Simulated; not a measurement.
Set up this calculation, as the native input.

```
Task                                : band structure
Functional                          : LDA
Potentials or basis                 : built-in PAW
Cutoff                              : 420 eV (not typed: the program's choice for these potentials)
k mesh                              : 6 × 6 × 4
Occupations                         : fermi-dirac, width 0.05 eV
Spin                                : no spin polarisation
Path                                : [["G", "X", "M", "G", "Z", "R", "A", "Z"], ["X", "R"], ["M", "A"]]
Points for each segment of the path : 10
```

SiO2 (Cristobalite):

```
Si O
1.0
     4.98200    0.00000    0.00000
     0.00000    4.98200    0.00000
     0.00000    0.00000    6.96300
Si O
4 8
Direct
  0.79897 0.20103 0.75000
  0.70103 0.70103 0.50000
  0.20103 0.79897 0.25000
  0.29897 0.29897 0.00000
  0.10347 0.23989 0.82187
  0.26011 0.60347 0.07187
  0.89653 0.76011 0.32187
  0.73989 0.39653 0.57187
  0.60347 0.26011 0.92813
  0.76011 0.89653 0.67813
  0.39653 0.73989 0.42813
  0.23989 0.10347 0.17813
```

One way to write it, as run:

input.yaml

```yaml
crystal:
  lattice:
    - [4.982, 0.0, 0.0]
    - [0.0, 4.982, 0.0]
    - [0.0, 0.0, 6.963]
  atoms:
    - { symbol: Si, position: [0.79897, 0.20103, 0.75] }
    - { symbol: Si, position: [0.70103, 0.70103, 0.5] }
    - { symbol: Si, position: [0.20103, 0.79897, 0.25] }
    - { symbol: Si, position: [0.29897, 0.29897, 0.0] }
    - { symbol: O, position: [0.10347, 0.23989, 0.82187] }
    - { symbol: O, position: [0.26011, 0.60347, 0.07187] }
    - { symbol: O, position: [0.89653, 0.76011, 0.32187] }
    - { symbol: O, position: [0.73989, 0.39653, 0.57187] }
    - { symbol: O, position: [0.60347, 0.26011, 0.92813] }
    - { symbol: O, position: [0.76011, 0.89653, 0.67813] }
    - { symbol: O, position: [0.39653, 0.73989, 0.42813] }
    - { symbol: O, position: [0.23989, 0.10347, 0.17813] }
hamiltonian:
  xc: lda
  pseudopotentials: { kind: paw }
kpoints:
  mp_grid: { grid: [6, 6, 4] }
  band_path:
    path:
      - [[0.0, 0.0, 0.0], [0.0, 0.5, 0.0], [0.5, 0.5, 0.0], [0.0, 0.0, 0.0], [0.0, 0.0, 0.5], [0.0, 0.5, 0.5], [0.5, 0.5, 0.5], [0.0, 0.0, 0.5]]
      - [[0.0, 0.5, 0.0], [0.0, 0.5, 0.5]]
      - [[0.5, 0.5, 0.0], [0.5, 0.5, 0.5]]
    npoints: 10
scf:
  occupations: { method: fermi_dirac, width: 0.05 }
  n_extra_bands: 30
output:
  forces: true
  stress: true
  eigenvalues: true
  fatbands: true
```

Potentials or basis: built-in PAW.

The run is started by

```bash
$ dft run input.yaml --threads 4 --pin off --max-ram 11264MiB --backend cpu --events-out ev --progress --plain --runs-dir out
```

Results of the run:

```yaml
Pressure: 0.0 GPa
Largest_force: 0.152 eV/Å
Band_gap_on_the_k_mesh: 5.52 eV, direct
Band_gap_along_the_path: 5.52 eV, direct
```

Caveat: the pressure holds a Pulay correction of +0.7 GPa for the finite cutoff; the cell was measured hot, at 340 K; the PAW data sets come from PBE, with cores solved anew for the run's functional, which leaves a small shift of forces and pressure.

Run time: 47 s on 4 threads of Arm Neoverse V1, with other jobs on the host, peak memory 0.81 GiB.
